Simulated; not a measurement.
**La2C3: field gradients at two levels of theory**

Cell: a Materials Project structure (computed, not necessarily an observed phase).

```cif
data_La2C3
_symmetry_space_group_name_H-M 'I-43d'
_symmetry_Int_Tables_number 220
_cell_length_a 8.8263
_cell_length_b 8.8263
_cell_length_c 8.8263
_cell_angle_alpha 90.000
_cell_angle_beta 90.000
_cell_angle_gamma 90.000
loop_
_atom_site_label
_atom_site_type_symbol
_atom_site_symmetry_multiplicity
_atom_site_Wyckoff_symbol
_atom_site_fract_x
_atom_site_fract_y
_atom_site_fract_z
La La 16 c 0.3022 0.3022 0.3022
C C 24 d 0.0000 0.7500 0.0501
```

One atom of each set is listed; the run and its k-mesh use a cell of 20 atoms with edges of 7.64, 7.64, 7.64 Å.

First run. The numbers come from a DFT calculation (PBE, plane waves and PAW, scalar-relativistic, 420 eV cutoff, Γ-centred 6×6×6 k-points, Fermi–Dirac smearing 0.05 eV).

| site | V_zz (10²¹ V/m²) | η |
| --- | --- | --- |
| La | -9.38 | 0.00 |
| C | -4.52 | 0.13 |

Second run. The same atoms and settings, except that the gradients are read without the response of the frozen cores to their surroundings (frozen_core: stored), which the first run includes.

Q: Given the first result, estimate the second.

A: 

| site | V_zz | η | change of V_zz |
| --- | --- | --- | --- |
| La | -9.05 | 0.00 | +0.33 |
| C | -4.59 | 0.13 | -0.07 |

The largest change of V_zz is on La, from -9.38 to -9.05. In per cent, |V_zz| changes by -4 on La, +1 on C (all sites that start above 2).

The largest force is 0.3 eV/Å, so the atoms aren't at the calculated equilibrium and relaxing them would move these values. With no gap above 0.1 eV, as in a metal, the gradients can converge slowly in k. Without spin–orbit coupling (the program notes it for La) the gradients can shift by some per cent, and by up to a factor of two, as the program warns.

Time and hardware: of two timed runs behind this (inputs of 20 atoms), the shorter took 75 s of wall time and the longer 77 s, on one thread of Arm Neoverse V2. Launch command: `dft run input.yaml --threads 1 --pin off --max-ram 2560MiB --backend cpu --events-out ev --progress --plain --runs-dir out`. The hosts were shared with other jobs. The program was a development build.
